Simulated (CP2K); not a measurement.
Runs of CP2K 2026.2 on SnAs. The structure is cubic, space group Fm-3m (No. 225). The conventional cell has a = 5.681 Å, b = 5.681 Å, c = 5.681 Å, α = 90.00°, β = 90.00°, γ = 90.00°. Sn (site symmetry m-3m) has 6 As at 2.84 Å as nearest neighbours. As (site symmetry m-3m) has 6 Sn at 2.84 Å as nearest neighbours. 

```tsv
level	potentials or basis	smearing	NGRIDS	CUTOFF of the grids	cutoff of the non-local correlation (Ry)	gap on the mesh (eV)	pressure (GPa)
r2SCAN+rVV10	POTENTIAL_UZH Sn GTH-SCAN-q4, As GTH-SCAN-q5; TZVP-MOLOPT-SCAN-GTH basis	gaussian 0.1 eV	4	675 Ry	300	none	(a)
PBE	POTENTIAL_UZH Sn GTH-PBE-q4, As GTH-PBE-q5; TZVP-MOLOPT-PBE-GTH basis	gaussian 0.05 eV	5	450 Ry	-	none	6.1
LDA	GTH_POTENTIALS Sn GTH-PADE-q4, As GTH-PADE-q5; TZVP-MOLOPT-PBE-GTH basis	gaussian 0.02 eV	5	450 Ry	-	none	-0.7
RPBE	POTENTIAL_UZH Sn GTH-PBE-q4, As GTH-PBE-q5; TZVP-MOLOPT-PBE-GTH basis	gaussian 0.02 eV	5	450 Ry	-	none	6.4
```

Alike in all rows: task single point; no spin polarisation; cell as given; k mesh 8 × 8 × 8.

Question: Fill in the values left out.

Answer: (a) -1.3.

Caveats: the basis of atomic orbitals isn't converged, which shifts pressures, moduli and gaps; pairwise dispersion overbinds metals, which lowers pressure and volume (some runs); the potentials were made for another functional, which shifts forces and pressure (some runs).

A k mesh can miss the band edges, and the runs leave out spin-orbit coupling on As, Sn.

A gap of «none» marks a metal or a gap under the smearing width.

Timing: 4 timed runs behind this (inputs of 2 atoms) took 15 to 45 s of wall time each, on one thread of Arm Neoverse V2. Among them: LDA single point, 15 s; PBE single point, 16 s; RPBE single point, 18 s. Launch command: `OMP_NUM_THREADS=1 cp2k.psmp -i snas_scf.inp -o snas_scf.out`. This isn't a like-for-like benchmark. The hosts were shared with other jobs, which can slow a run.
